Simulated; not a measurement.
A run of the program is set up as follows.

input.yaml

```yaml
crystal:
  lattice:
    - [5.7086645028, 0.0, 0.0]
    - [-2.8543322514, 4.9438484811, 0.0]
    - [0.0, 0.0, 3.39375558]
  atoms:
    - { symbol: Bi, position: [0.332634, 0.664119, 0.500111] }
    - { symbol: Bi, position: [0.668549, 0.33074, 0.487527] }
    - { symbol: Tl, position: [0.000682, 0.00256, 0.0035] }
hamiltonian:
  xc: pbe
  pseudopotentials: { kind: paw }
kpoints:
  mp_grid: { grid: [6, 6, 8] }
scf:
  occupations: { method: fermi_dirac, width: 0.05 }
output:
  forces: true
  stress: true
  eigenvalues: true
```

Potentials or basis: built-in PAW.

The run is started by

```console
$ dft run input.yaml --threads 2 --pin off --max-ram 5120MiB --backend cpu --events-out ev --progress --plain --runs-dir out
```

Question: What does it give for the largest force?

Answer: 0.055 eV/Å.

Question: Estimate the band gap on the k mesh.

Answer: None (metal or under the smearing width).

Question: Estimate the pressure.

Answer: 0.8 GPa.

Stress tensor (GPa, compression positive):
```
0.86 0.05 0.00
0.05 0.86 0.00
0.00 0.00 0.74
```

Caveat: spin-orbit coupling is left out, which moves the levels of the heavy elements.
